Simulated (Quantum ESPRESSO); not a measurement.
CaH2O2 (Portlandite) under changes of volume

One of the cells (10.957 Å³/atom); the others are scaled copies at fixed shape and fractional positions:

```xyz
5
Lattice="3.5890 0.0000 0.0000 -1.7945 3.1082 0.0000 0.0000 0.0000 4.9110" Properties=species:S:1:pos:R:3 pbc="T T T"
Ca    0.0000    0.0000    0.0000
O     1.7945    1.0361    1.1497
O     0.0000    2.0721    3.7613
H     1.7945    1.0361    2.1044
H     0.0000    2.0721    2.8066
```

* Program: Quantum ESPRESSO 7.5
* Functional: PBEsol
* Potentials or basis: GBRV 1.5 PBEsol
* Cutoff: 612 eV
* Density cutoff: 4898 eV
* k mesh: 9 × 9 × 6
* Occupations: fermi-dirac, width 0.05 eV
* Spin: no spin polarisation

| volume (Å³/atom) | energy over the lowest point (meV/atom) | pressure (GPa) | gap on the mesh (eV) |
| --- | --- | --- | --- |
| 10.299 | 19.77 | 8.1 | 4.36 |
| 10.518 | 10.31 | 5.6 | 4.28 |
| 10.738 | ? | ? | ? |
| 10.957 | 0.71 | 1.4 | 4.12 |
| 11.176 | 0.00 | -0.5 | 4.04 |
| 11.395 | 1.67 | -2.1 | 3.97 |
| 11.614 | 5.50 | -3.6 | 3.90 |

Problem. What does the run at 10.738 Å³/atom give?

Solution. Energy over the lowest point 4.05 meV/atom; pressure 3.4 GPa; gap on the mesh 4.20 eV.

Worked out: A Birch-Murnaghan fit of order 3 (a polynomial in V^(-2/3)) to the other rows has its minimum at 11.13 Å³/atom with B0 = V·E''(V) = 90 GPa and B' = 4.0 at fixed shape and positions, which overstates the stiffness. It gives 4.04 meV/atom at 10.738 Å³/atom, against the run's 4.05, and -dE/dV = 3.5 GPa, against 3.4. A straight line through the other rows of the gap, of slope -3.85 eV per unit of ln V (its deformation potential), gives 4.20 eV, against the run's 4.20.

Energies are extrapolated to zero smearing.

Caveats: an odd mesh through Γ misses points on the zone boundary, where band edges often lie.

Cost: 7 timed runs behind this (PBEsol single point; inputs of 5 atoms) took 21 to 23 s of wall time each (median 22 s), on 2 MPI ranks of Intel Xeon Platinum 8259CL (Skylake/Cascade Lake). Launch command: `OMP_NUM_THREADS=1 mpirun -n 2 pw.x -nk 2 -in pw.in > pw.out`. The hosts were shared with other jobs, which can slow a run.
